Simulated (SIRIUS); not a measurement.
Write the native input for SIRIUS 7.10.0 that does the following.

| Item | Value |
| --- | --- |
| Task | single point |
| Functional | PBE |
| Potentials or basis | PseudoDojo 0.4.1 PBE standard (scalar relativistic) |
| Cutoff | 1152 eV |
| Density cutoff | 4606 eV |
| k mesh | 10 × 10 × 10 |
| Occupations | fermi-dirac, width 0.05 eV |
| Spin | no spin polarisation |
| Libxc names | ["XC_GGA_X_PBE", "XC_GGA_C_PBE"] |
| Energy tol | 1e-08 Ha |
| Density tol | 1e-06 |
| Mixer | anderson |
| Mixing beta | 0.7 |
| Max scf | 100 |
| Radial cutoff for the potentials' integrals | 6.5 bohr |

Crystal: AgO.

```
CELL_PARAMETERS angstrom
0.00000 2.40800 2.40800
2.40800 0.00000 2.40800
2.40800 2.40800 0.00000
ATOMIC_POSITIONS crystal
Ag 0.00000 0.00000 0.00000
O 0.75000 0.75000 0.75000
```

One way to write it, as run:

sirius.json

```json
{
  "control": {
    "processing_unit": "cpu",
    "verbosity": 2,
    "num_bands_to_print": 20,
    "print_forces": true,
    "print_stress": true
  },
  "parameters": {
    "electronic_structure_method": "pseudopotential",
    "xc_functionals": ["XC_GGA_X_PBE", "XC_GGA_C_PBE"],
    "gk_cutoff": 9.2,
    "pw_cutoff": 18.4,
    "ngridk": [10, 10, 10],
    "shiftk": [0, 0, 0],
    "smearing": "fermi_dirac",
    "smearing_width": 0.0018374661,
    "num_bands": 20,
    "num_mag_dims": 0,
    "num_dft_iter": 100,
    "energy_tol": 1e-08,
    "density_tol": 1e-06
  },
  "iterative_solver": {
    "type": "davidson",
    "min_tolerance": 1e-09,
    "tolerance_scale": [0.1, 0.25]
  },
  "mixer": {
    "type": "anderson",
    "beta": 0.7,
    "max_history": 8
  },
  "settings": {
    "tol_ne": 1e-10,
    "pseudo_grid_cutoff": 6.5
  },
  "unit_cell": {
    "lattice_vectors": [
      [0.0, 4.550460508099, 4.550460508099],
      [4.550460508099, 0.0, 4.550460508099],
      [4.550460508099, 4.550460508099, 0.0]
    ],
    "atom_coordinate_units": "lattice",
    "atom_types": ["Ag", "O"],
    "atom_files": {
      "Ag": "Ag.json",
      "O": "O.json"
    },
    "atoms": {
      "Ag": [
        [0.0, 0.0, 0.0]
      ],
      "O": [
        [0.75, 0.75, 0.75]
      ]
    }
  }
}
```

Potentials or basis: PseudoDojo 0.4.1 PBE standard (scalar relativistic).

Launch:

```sh
$ upf_to_json Ag.upf
$ upf_to_json O.upf
$ OMP_NUM_THREADS=1 sirius.scf --input=sirius.json --output=out.json --task=0
```

Results of the run:

| Property | Result |
| --- | --- |
| Pressure | 18.0 GPa |
| Band gap on the k mesh | none (metal or under the smearing width) |

Caveat: so large a pressure means that the cell lies far from this level's equilibrium, or that cutoff or potentials fall short; an odd number of electrons without spin polarisation forces a metal; a magnetic or distorted state may lie lower.

Run time: 44 s on 1 thread of Arm Neoverse V2 (shared host), peak memory 0.38 GiB.
